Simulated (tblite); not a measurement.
# MgBr2 at GFN1-xTB (tblite): moving one setting at a time

Aim: start from a run with usual settings and see what each changed setting does to the results.

The COD entry's cell or inner coordinates are ideal or old and differ from later refinements, so a difference from it is no clean test against experiment.

Computed with tblite 0.8.0 (GFN1-xTB (tblite), atoms fixed, no spin polarisation, unless a step's input says otherwise).

### 1 Starting point

It takes space group P-3m1 (No. 164, trigonal). Conventional cell: a = 3.827 Å, b = 3.827 Å, c = 6.270 Å, α = 90.00°, β = 90.00°, γ = 120.00°. Mg (site symmetry -3m) is surrounded by 6 Br at 2.67 Å. Br (site symmetry 3m) is surrounded by 3 Mg at 2.67 Å.

As a file:

```
Mg Br
1.0
     3.82723    0.00000    0.00000
    -1.91361    3.31448    0.00000
     0.00000    0.00000    6.27047
Mg Br
1 2
Direct
  0.00000 0.00000 0.00000
  0.33333 0.66667 0.23920
  0.66667 0.33333 0.76080
```

### 2 The reference run

The input, run.py:

```python
import json
from ase import Atoms
from ase.build import make_supercell
from ase.units import Bohr, GPa, Hartree
from tblite.interface import Calculator

atoms = Atoms(['Mg', 'Br', 'Br'],
              cell=[[3.827228, 0.0, 0.0], [-1.913614, 3.314477, -0.0], [0.0, -0.0, 6.270469]],
              scaled_positions=[[-0.0, 0.0, 0.0], [0.333333, 0.666667, 0.239199], [0.666667, 0.333333, 0.760801]],
              pbc=True)
cluster = make_supercell(atoms, [[3, 0, 0], [0, 3, 0], [0, 0, 2]])
calc = Calculator('GFN1-xTB', cluster.numbers, cluster.positions / Bohr, lattice=cluster.cell[:] / Bohr, periodic=cluster.pbc)
calc.set('temperature', 0.02 / Hartree)
calc.set('max-iter', 150)
res = calc.singlepoint()
levels = res.get('orbital-energies') * Hartree
nv = round(res.get('orbital-occupations').sum() / 2)
cells = len(cluster) // len(atoms)
out = {'energy_per_cell': res.get('energy') * Hartree / cells, 'homo': levels[nv - 1], 'lumo': levels[nv],
       'stress': (-res.get('virial') * Hartree / cluster.get_volume() / GPa).tolist(), 'charges': res.get('charges')[:len(atoms)].tolist(), 'electrons': 2 * nv / cells}
json.dump(out, open('results.json', 'w'))
for key, value in out.items():
    print(key, value)
```

Started as:

```console
$ python run.py
```

What it wrote:

```text
------------------------------------------------------------
  cycle        total energy    energy error   density error
------------------------------------------------------------
      1     -151.6641748452  -1.5146791E+02   7.2303479E-01
      2     -154.2046581090  -2.5404833E+00   3.0984256E-01
      3     -154.6405212399  -4.3586313E-01   2.7794057E-01
      4     -155.1592031516  -5.1868191E-01   4.4079557E-02
      5     -155.2017924386  -4.2589287E-02   3.5036161E-03
      6     -155.2020663032  -2.7386456E-04   2.3131958E-04
      7     -155.2020668677  -5.6451469E-07   1.2132391E-04
      8     -155.2020670541  -1.8644280E-07   8.9833242E-05
      9     -155.2020672380  -1.8389511E-07   1.4471118E-06
------------------------------------------------------------

 total:                                   3.625 sec
energy_per_cell -234.6257424107305
homo -11.231453972107014
lumo -8.358531942755773
stress [[2.6026618507560033, -2.1092328722744186e-05, 1.8844020237972442e-05], [-2.109232872277109e-05, 2.60263240892212, -1.2021127851075168e-05], [1.884402023802324e-05, -1.2021127851065505e-05, -1.3926904038648416]]
charges [0.35772689440321825, -0.17886445343296783, -0.17886484721270696]
electrons 16.0
```

Wall time 4.5 s (1 thread of Arm Neoverse N1, shared host); peak memory 0.12 GiB.

Gap 2.87 eV; pressure 1.3 GPa. The 54 atoms of the cluster fold only a few k-points onto the zone centre, so gap and energy may not be converged in the cluster's size.

### 3 Change: mixer-damping = 0.7

run.py: that of step 2 with these lines changed.

```diff
@@ -14,2 +14,3 @@
 calc.set('max-iter', 150)
+calc.set('mixer-damping', 0.7)
 res = calc.singlepoint()
```

Started as:

```console
$ python run.py
```

What it wrote:

```text
------------------------------------------------------------
  cycle        total energy    energy error   density error
------------------------------------------------------------
      1     -151.6641748452  -1.5146791E+02   7.2303479E-01
      2     -145.0979542325   6.5662206E+00   6.7746386E-01
      3     -151.4313620587  -6.3334078E+00   4.1211319E-01
      4     -155.0846088009  -3.6532467E+00   6.3745417E-02
      5     -155.2020028240  -1.1739402E-01   4.6626608E-03
      6     -155.2017696431   2.3318096E-04   4.0402928E-03
      7     -155.2020496590  -2.8001591E-04   7.9007754E-04
      8     -155.2020569184  -7.2594155E-06   6.9814927E-04
      9     -155.2020671870  -1.0268614E-05   5.7613425E-05
     10     -155.2020672154  -2.8429127E-08   3.7990511E-05
     11     -155.2020672380  -2.2614500E-08   6.0412691E-07
------------------------------------------------------------

 total:                                   3.754 sec
energy_per_cell -234.62574241079653
homo -11.231457442847233
lumo -8.358527626800168
stress [[2.602647488748743, -2.1092571403154245e-05, 1.884398574468691e-05], [-2.109257140317686e-05, 2.6026180466336055, -1.202112259822122e-05], [1.88439857448962e-05, -1.2021122598370016e-05, -1.3927048543438478]]
charges [0.3577307758291044, -0.17886578376729179, -0.17886670481335593]
electrons 16.0
```

Wall time 4.7 s (1 thread of Arm Neoverse N1, shared host); peak memory 0.12 GiB.

Against the reference run the gap moves by 0.00 eV and the energy by 0.0 meV/atom.

### 4 Change: temperature = 0.1

run.py: that of step 3 with these lines changed.

```diff
@@ -12,5 +12,4 @@
 calc = Calculator('GFN1-xTB', cluster.numbers, cluster.positions / Bohr, lattice=cluster.cell[:] / Bohr, periodic=cluster.pbc)
-calc.set('temperature', 0.02 / Hartree)
+calc.set('temperature', 0.1 / Hartree)
 calc.set('max-iter', 150)
-calc.set('mixer-damping', 0.7)
 res = calc.singlepoint()
```

Started as:

```console
$ python run.py
```

What it wrote:

```text
------------------------------------------------------------
  cycle        total energy    energy error   density error
------------------------------------------------------------
      1     -151.6641748452  -1.5146791E+02   7.2303479E-01
      2     -154.2046351678  -2.5404603E+00   3.0984231E-01
      3     -154.6405064176  -4.3587125E-01   2.7794283E-01
      4     -155.1592029840  -5.1869657E-01   4.4079644E-02
      5     -155.2017924752  -4.2589491E-02   3.5035222E-03
      6     -155.2020663272  -2.7385206E-04   2.3125933E-04
      7     -155.2020668914  -5.6423306E-07   1.2128790E-04
      8     -155.2020670777  -1.8627267E-07   8.9828022E-05
      9     -155.2020672616  -1.8387510E-07   1.4463901E-06
------------------------------------------------------------

 total:                                   3.647 sec
energy_per_cell -234.62574244639558
homo -11.231454061928089
lumo -8.3585318271066
stress [[2.6026635505679394, -2.109233548551221e-05, 1.884402025389167e-05], [-2.109233548538659e-05, 2.602634108727173, -1.202112834929988e-05], [1.884402025390154e-05, -1.2021128349253237e-05, -1.3926898317432792]]
charges [0.35772686701054945, -0.17886443977853503, -0.1788648335459628]
electrons 16.0
```

Wall time 4.5 s (1 thread of Arm Neoverse N1, shared host); peak memory 0.12 GiB.

Against the reference run the gap moves by 0.00 eV and the energy by 0.0 meV/atom.

### 5 Change: temperature = 0.3

run.py: that of step 4 with these lines changed.

```diff
@@ -12,3 +12,3 @@
 calc = Calculator('GFN1-xTB', cluster.numbers, cluster.positions / Bohr, lattice=cluster.cell[:] / Bohr, periodic=cluster.pbc)
-calc.set('temperature', 0.1 / Hartree)
+calc.set('temperature', 0.3 / Hartree)
 calc.set('max-iter', 150)
```

Started as:

```console
$ python run.py
```

What it wrote:

```text
------------------------------------------------------------
  cycle        total energy    energy error   density error
------------------------------------------------------------
      1     -151.6653269060  -1.5146906E+02   7.2297812E-01
      2     -154.1780616290  -2.5127347E+00   3.0946791E-01
      3     -154.6239379857  -4.4587636E-01   2.8069422E-01
      4     -155.1597411640  -5.3580318E-01   4.5016977E-02
      5     -155.2038891408  -4.4147977E-02   3.6890443E-03
      6     -155.2041888156  -2.9967472E-04   2.1550559E-04
      7     -155.2041894315  -6.1589873E-07   9.2978916E-05
      8     -155.2041894739  -4.2389019E-08   9.1608658E-05
      9     -155.2041896635  -1.8960927E-07   1.4624944E-06
------------------------------------------------------------

 total:                                   3.674 sec
energy_per_cell -234.62895097398373
homo -11.233837038316159
lumo -8.355401620613154
stress [[2.659543046131915, -2.1265576026581394e-05, 1.8865605730186204e-05], [-2.1265576026772377e-05, 2.659513417751151, -1.2046970352214471e-05], [1.8865605730108917e-05, -1.204697035223651e-05, -1.3608553558417629]]
charges [0.35693212233940275, -0.17846716762012863, -0.1784675199781199]
electrons 16.0
```

Wall time 4.6 s (1 thread of Arm Neoverse N1, shared host); peak memory 0.12 GiB.

Against the reference run the gap moves by +0.01 eV and the energy by -1.1 meV/atom.

### 6 Change: charge = -2.0

run.py: that of step 5 with these lines changed.

```diff
@@ -11,4 +11,4 @@
 cluster = make_supercell(atoms, [[3, 0, 0], [0, 3, 0], [0, 0, 2]])
-calc = Calculator('GFN1-xTB', cluster.numbers, cluster.positions / Bohr, lattice=cluster.cell[:] / Bohr, periodic=cluster.pbc)
-calc.set('temperature', 0.3 / Hartree)
+calc = Calculator('GFN1-xTB', cluster.numbers, cluster.positions / Bohr, lattice=cluster.cell[:] / Bohr, charge=-2.0, periodic=cluster.pbc)
+calc.set('temperature', 0.02 / Hartree)
 calc.set('max-iter', 150)
```

Started as:

```console
$ python run.py
```

What it wrote:

```text
------------------------------------------------------------
  cycle        total energy    energy error   density error
------------------------------------------------------------
      1     -152.8784250027  -1.5268216E+02   6.9642353E-01
      2     -155.1737077128  -2.2952827E+00   3.0039877E-01
      3     -155.4058492530  -2.3214154E-01   2.4737178E-01
      4     -155.7505466968  -3.4469744E-01   3.4463975E-02
      5     -155.7763523177  -2.5805621E-02   2.5412405E-03
      6     -155.7764956067  -1.4328900E-04   2.1977580E-04
      7     -155.7764963929  -7.8623017E-07   6.4232508E-05
      8     -155.7764964282  -3.5284273E-08   5.7231735E-05
      9     -155.7764965035  -7.5280440E-08   1.3191712E-06
------------------------------------------------------------

 total:                                   3.634 sec
energy_per_cell -235.4941322155231
homo -7.272424250686783
lumo -6.631070753787273
stress [[4.016492374976365, -1.626673655032236e-05, 1.9419657312422464e-05], [-1.6266736550365844e-05, 4.0164685388907175, -1.2726767900992876e-05], [1.9419657312326058e-05, -1.2726767901040904e-05, -0.7076868411544612]]
charges [0.31101685564163284, -0.21106500461775476, -0.21106484926704455]
electrons 16.11111111111111
```

Wall time 4.5 s (1 thread of Arm Neoverse N1, shared host); peak memory 0.12 GiB.

A charged periodic cell is another system, so nothing is compared.

### 7 Change: cluster = 1x1x1

run.py: that of step 6 with these lines changed.

```diff
@@ -10,4 +10,4 @@
               pbc=True)
-cluster = make_supercell(atoms, [[3, 0, 0], [0, 3, 0], [0, 0, 2]])
-calc = Calculator('GFN1-xTB', cluster.numbers, cluster.positions / Bohr, lattice=cluster.cell[:] / Bohr, charge=-2.0, periodic=cluster.pbc)
+cluster = make_supercell(atoms, [[1, 0, 0], [0, 1, 0], [0, 0, 1]])
+calc = Calculator('GFN1-xTB', cluster.numbers, cluster.positions / Bohr, lattice=cluster.cell[:] / Bohr, periodic=cluster.pbc)
 calc.set('temperature', 0.02 / Hartree)
```

Started as:

```console
$ python run.py
```

What it wrote:

```text
------------------------------------------------------------
  cycle        total energy    energy error   density error
------------------------------------------------------------
      1     -7.867304954577  -7.8564014E+00   8.0308328E-01
      2     -8.222074457015  -3.5476950E-01   2.6629590E-01
      3     -8.311255254214  -8.9180797E-02   2.4744808E-01
      4     -8.323882958159  -1.2627704E-02   1.3122264E-01
      5     -8.344698779277  -2.0815821E-02   1.8812821E-02
      6     -8.345112829505  -4.1405023E-04   7.7673940E-04
      7     -8.345112706627   1.2287738E-07   8.6546248E-04
      8     -8.345110174651   2.5319764E-06   1.8460161E-03
      9     -8.345113870489  -3.6958376E-06   6.7299943E-06
     10     -8.345113870487   1.5578649E-12   1.4999665E-06
------------------------------------------------------------

 total:                                   0.197 sec
energy_per_cell -227.08211494712592
homo -10.679727090131827
lumo -8.767810274800066
stress [[31.70178123610929, -4.516631096172074e-05, 1.7652846674583254e-05], [-4.5166310963356824e-05, 31.701723844240135, -1.4292222296543127e-05], [1.7652846674494596e-05, -1.4292222296445365e-05, 17.89879710774874]]
charges [0.5046924544069744, -0.2523465991491579, -0.25234585525782344]
electrons 16.0
```

It took 1.1 s on 1 thread of Arm Neoverse N1, shared host; peak memory 0.095 GiB.

Against the reference run the gap moves by -0.96 eV and the energy by +2514.5 meV/atom. One cell at the zone centre alone can't describe the crystal.

### 8 Change: cluster = 4x4x3

run.py: that of step 7 with these lines changed.

```diff
@@ -10,3 +10,3 @@
               pbc=True)
-cluster = make_supercell(atoms, [[1, 0, 0], [0, 1, 0], [0, 0, 1]])
+cluster = make_supercell(atoms, [[4, 0, 0], [0, 4, 0], [0, 0, 3]])
 calc = Calculator('GFN1-xTB', cluster.numbers, cluster.positions / Bohr, lattice=cluster.cell[:] / Bohr, periodic=cluster.pbc)
```

Started as:

```console
$ python run.py
```

What it wrote:

```text
------------------------------------------------------------
  cycle        total energy    energy error   density error
------------------------------------------------------------
      1     -404.8668756638  -4.0434351E+02   7.2521351E-01
      2     -411.4464991029  -6.5796234E+00   3.1556026E-01
      3     -412.5659611718  -1.1194621E+00   2.8039597E-01
      4     -413.9933528631  -1.4273917E+00   4.2211130E-02
      5     -414.0977497942  -1.0439693E-01   3.3296040E-03
      6     -414.0984092082  -6.5941405E-04   2.1053124E-04
      7     -414.0984103223  -1.1140854E-06   1.2701645E-04
      8     -414.0984112615  -9.3924206E-07   1.9761314E-05
------------------------------------------------------------

 total:                                  15.229 sec
energy_per_cell -234.75399418572968
homo -11.248045850391058
lumo -8.343474417374217
stress [[1.957908661501569, -2.5449479111807112e-05, 1.935111213643803e-05], [-2.5449479111996106e-05, 1.9578744427389598, -1.1734687531875212e-05], [1.9351112136734768e-05, -1.1734687531947554e-05, -1.7502133189535443]]
charges [0.3537736288623017, -0.17691811493341103, -0.17689791283541167]
electrons 16.0
```

Wall time 16 s (1 thread of Arm Neoverse N1, shared host); peak memory 0.24 GiB.

Against the reference run the gap moves by +0.03 eV and the energy by -42.8 meV/atom. Another cluster folds other k-points onto the zone centre, and changes which images the real-space sums reach.

### 9 Results

| change | ends | gap (eV) | energy (meV/atom) | pressure (GPa) | time |
| --- | --- | --- | --- | --- | --- |
| none | converged | 2.87 | 0 | 1.3 | 4.5 s |
| mixer-damping = 0.7 | converged | 0.00 | 0.0 | 0.0 | 4.7 s |
| temperature = 0.1 | converged | 0.00 | 0.0 | 0.0 | 4.5 s |
| temperature = 0.3 | converged | +0.01 | -1.1 | 0.0 | 4.6 s |
| charge = -2.0 | converged | – | – | – | 4.5 s |
| cluster = 1x1x1 | converged | -0.96 | +2514.5 | +25.8 | 1.1 s |
| cluster = 4x4x3 | converged | +0.03 | -42.8 | -0.5 | 16 s |

The first row holds values, the others changes from it. Keys are the program's: temperature in eV (tblite) or K (CP2K), cutoffs in Ry, CUTOFP in Å. Among the numerical settings, cluster = 1x1x1 moves the energy most (+2514.5 meV/atom). The changed runs test settings; they are no properties of the crystal.
